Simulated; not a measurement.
H2S on a (101) slab of WC (P-6m2 (No. 187)), 8 planes, outer planes C (top) and W (bottom), 1 a cell of 44.5 Å², relaxed and still whole (its atoms last):

```
CELL_PARAMETERS angstrom
5.84354 0.00000 0.00000
-2.92177 7.61798 0.00000
0.00000 0.00000 25.27040
ATOMIC_POSITIONS crystal
W 0.86033 0.72065 0.31658
W 0.86033 0.22065 0.31658
W 0.36033 0.72065 0.31658
W 0.36033 0.22065 0.31658
C 0.00371 0.00743 0.32905
C 0.00371 0.50743 0.32905
C 0.50371 0.00743 0.32905
C 0.50371 0.50743 0.32905
W 0.72065 0.44130 0.39142
W 0.72065 0.94130 0.39142
W 0.22065 0.44130 0.39142
W 0.22065 0.94130 0.39142
C 0.86404 0.72808 0.40389
C 0.86404 0.22808 0.40389
C 0.36404 0.72808 0.40389
C 0.36404 0.22808 0.40389
W 0.58246 0.16223 0.46664
W 0.58104 0.66158 0.46696
W 0.08031 0.16210 0.46650
W 0.08108 0.66159 0.46697
C 0.72317 0.44597 0.47872
C 0.72342 0.94635 0.47795
C 0.22364 0.44589 0.47869
C 0.22331 0.94627 0.47782
W 0.44030 0.87919 0.53998
W 0.43701 0.37375 0.53968
W 0.93944 0.87921 0.54002
W 0.93949 0.37798 0.54125
C 0.58690 0.17678 0.55140
C 0.59214 0.68525 0.55189
C 0.09086 0.17617 0.55090
C 0.09386 0.68782 0.55140
S 0.94978 0.42794 0.64080
H 0.96532 0.27896 0.66220
H 0.19138 0.52089 0.64931
```

These are results of DFT PBE, scalar-relativistic, plane waves, PAW, not measurements. Plane waves to 420 eV, a k mesh through Γ of 4×3×1 on the computed 35-atom cell and Gaussian smearing (0.10 eV); no spin polarisation. A dipole correction removes the field between periodic images along c.

It binds with 0.86 eV a molecule against the clean slab and the free molecule (no zero-point or thermal terms); its shortest contact is S–W 2.55 Å. Take first-order desorption with no barrier to adsorption, no reaction on the face and an assumed prefactor of 10^13 s⁻¹.

Q: How long does a molecule stay at 573 K?

A: τ = ν⁻¹·exp(E/k_BT) with k_BT = 0.0494 eV: E/k_BT = 17.4, so τ ≈ 4×10^-6 s. At about one hit a site a second (10⁻⁶ mbar) the coverage is near τ × 1 s⁻¹, so a layer needs roughly 3×10^-1 mbar.

Q: Where does its peak lie in a desorption experiment heated at 2 K/s?

A: The peak obeys E/(k_B·T_p²) = (ν/β)·exp(−E/k_BT_p). Solving gives T_p ≈ 316 K (E/k_BT_p = 31.5). An error of 0.1 eV in E moves it by about 37 K, and larger molecules have larger prefactors, which lowers it.

Q: Another start (flat) ends as H + HS with E_ads = -2.06 eV (negative is bound). What does this add?

A: The reacted state lies 1.20 eV below the whole molecule, and a relaxation reached it with no barrier from that start. The whole molecule may then be a precursor, and τ and T_p above hold only if it doesn't react first.

This functional has no dispersion correction, so weak binding is underestimated.

Cost: 6 runs of about 110 core-minutes in all, on Intel Xeon 6975P-C (Granite Rapids) (shared hosts).